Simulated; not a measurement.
# Straining Ta2C

Level of theory: DFT PBE, scalar-relativistic, plane waves, PAW. Settings: 420 eV cutoff, 15×15×8 k-mesh, Gaussian smearing of 0.10 eV, no spin polarisation.

Reference structure (relaxed):

```yaml
crystal:
  lattice:
    - [3.12161, 0.00000, 0.00000]
    - [-1.56081, 2.70339, 0.00000]
    - [0.00000, 0.00000, 4.96161]
  atoms:
    - { symbol: Ta, position: [0.33333, 0.66667, 0.25289] }
    - { symbol: Ta, position: [0.66667, 0.33333, 0.74711] }
    - { symbol: C, position: [0.00000, 0.00000, 0.00000] }
```

Deformation: all cell vectors scaled alike, the atoms relaxed, all within the symmetry that the strain leaves. Energies are extrapolated to zero smearing.

Spin–orbit coupling is left out, which can shift energies with elements as heavy as these.

```
strain (%)  ΔE (meV/atom) a (Å) b (Å) c (Å)
      -3.0          101.0  3.028  3.028  4.813
      -2.0           43.4  3.059  3.059  4.862
      -1.0           10.5  3.090  3.090  4.912
      +0.0            0.0  3.122  3.122  4.962
      +1.0            9.7  3.153  3.153  5.011
      +2.0           37.7  3.184  3.184  5.061
      +3.0           82.0  3.215  3.215  5.110
```

What stiffness (1/V) d²E/dε² at zero strain does a cubic fit over all points give?

A cubic fit gives (1/V) d²E/dε² = 2335 GPa at zero strain (nine times the bulk modulus at fixed shape).

Wall-clock times with 3 atoms in the input, where recorded: PBE single point, 5.8 s; PBE relaxation (6 runs), 6.9 to 8.2 s each. They ran on one thread (processor not recorded). The times give a sense of scale, and aren't a controlled comparison. The program was a development build.
